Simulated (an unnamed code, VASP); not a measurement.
# Two plane-wave programs on TiAl2

Contents of INCAR:

```
SYSTEM = TiAl2
PREC = Accurate ; ENCUT = 520
EDIFF = 1E-6 ; ISMEAR = 0
SIGMA = 0.1 ; LREAL = .FALSE.
LASPH = .TRUE. ; NELM = 100
ALGO = Fast ; ISIF = 2
LWAVE = .FALSE. ; LCHARG = .TRUE.
GGA = PE ; LELF = .TRUE.
LVHAR = .TRUE. ; NBANDS = 27
```

File KPOINTS:

```
regular mesh
0
G
  6 6 4
  0 0 0
```

Contents of POSCAR:

```
TiAl2
1.0
    1.9554680000     -6.0377690000      0.0000000000
    1.9554680000      6.0377690000      0.0000000000
    0.0000000000      0.0000000000      3.9889420000
Ti Al
2 4
Direct
    0.8433440000      0.1566560000      0.0000000000
    0.1566560000      0.8433440000      0.0000000000
    0.5000000000      0.5000000000      0.0000000000
    0.0000000000      0.0000000000      0.5000000000
    0.6723500000      0.3276500000      0.5000000000
    0.3276500000      0.6723500000      0.5000000000
```

Input for the unnamed code:

```yaml
crystal:
  lattice:
    - [1.955468, -6.037769, 0.0]
    - [1.955468, 6.037769, 0.0]
    - [0.0, 0.0, 3.988942]
  atoms:
    - { symbol: Ti, position: [0.843344, 0.156656, 0.0] }
    - { symbol: Ti, position: [0.156656, 0.843344, 0.0] }
    - { symbol: Al, position: [0.5, 0.5, 0.0] }
    - { symbol: Al, position: [0.0, 0.0, 0.5] }
    - { symbol: Al, position: [0.67235, 0.32765, 0.5] }
    - { symbol: Al, position: [0.32765, 0.67235, 0.5] }
basis:
  ecutwfc: 420
kpoints:
  mp_grid: { grid: [6, 6, 4] }
hamiltonian:
  xc: pbe
scf:
  occupations: { method: gaussian, width: 0.1 }
output:
  forces: true
  stress: true
  eigenvalues: true
```

The cell comes from a database or a generator and needn't be the stable form of this composition.

Alike in both runs: task single point; functional PBE; k mesh 6 × 6 × 4; occupations gaussian, width 0.1 eV; no spin polarisation.

|  | VASP | unnamed code |
| --- | --- | --- |
| version | VASP 6.6.1 | unnamed code |
| potentials or method | VASP PAW PBE potentials, release 64 (Ti_sv, Al) | scalar-relativistic, plane waves, PAW |
| plane-wave cutoff (eV) | 520 | 420 |
| valence electrons in the cell | 36 | 36 |

```csv
,VASP,unnamed code,unnamed code less VASP
gap on the k mesh at the Fermi level (eV),none,none,-
pressure (GPa),1.8,1.9,+0.02
largest component of the traceless stress (GPa),0.25,0.24,-0.003
rms of the force components (eV/Å),0.011,0.012,+0.0006
```

Atom by atom the forces differ by 0.001 eV/Å (rms over components). A gap of «none» marks a metal or a gap that the smearing closes. The functional is the same, so the differences come from potentials, cutoffs and numerics.

Caveats: the k mesh is coarse (spacing up to 0.39 Å⁻¹), so the values aren't converged.

Time and hardware:

|  | unnamed code | VASP |
| --- | --- | --- |
| wall time | 4.2 s | not given |
| run on | 1 thread | 1 core |
| processor | Arm Neoverse V2 | Intel Xeon Platinum 8375C (Ice Lake) |
| launch command | `dft run input.yaml --threads 1 --pin off --max-ram 2560MiB --backend cpu --events-out ev --progress --plain --runs-dir out` | `mpirun -np 1 vasp_std > vasp.out` |

Each run was timed once on a shared host, so it is rough. A time includes anything else that the run computed. The unnamed code was a development build.
